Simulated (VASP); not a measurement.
Runs of VASP 6.6.1 on Be2B. It takes space group Fm-3m (No. 225, cubic). Conventional cell: a = 4.549 Å, b = 4.549 Å, c = 4.549 Å, α = 90.00°, β = 90.00°, γ = 90.00°. Around Be (site symmetry -43m) lie 4 B at 1.97 Å. B (site symmetry m-3m) has 8 Be at 1.97 Å as nearest neighbours. 

| task | cell | k mesh | cutoff (eV) | gap on the mesh (eV) | pressure (GPa) | relaxed volume (Å³/atom) |
| --- | --- | --- | --- | --- | --- | --- |
| relaxation of cell and atoms | relaxed | 16 × 16 × 16 | 600 | none | 0.0 | 7.89 |
| relaxation of cell and atoms | relaxed | 8 × 8 × 8 | 600 | none | 0.2 | (a) |
| single point | Fm-3m, 7.87 Å³/atom | 16 × 16 × 16 | 520 | none | 0.4 | - |
| single point | Fm-3m, 7.85 Å³/atom | 8 × 8 × 8 | 520 | none | 0.8 | - |

Alike in all rows: level PBEsol; potentials or basis VASP PAW PBE potentials, release 64 (Be, B); no spin polarisation; smearing gaussian 0.1 eV.

Task: Estimate the missing entries.

Result: (a) 7.88.

Caveats: the PAW data sets were made with another functional, which shifts forces and pressure a little.

A gap of «none» marks a metal or a gap under the smearing width.

Wall-clock times with 3 atoms in the input: PBEsol single point (2 runs), 3.4 to 8 s each; PBEsol cell relaxation (2 runs), 6.3 to 18 s each. They ran on one MPI rank of Intel Xeon 6975P-C (Granite Rapids). Launch command: `mpirun -np 1 vasp_std > vasp.out`. Each time covers all that its run computed. The hosts were shared with other jobs.
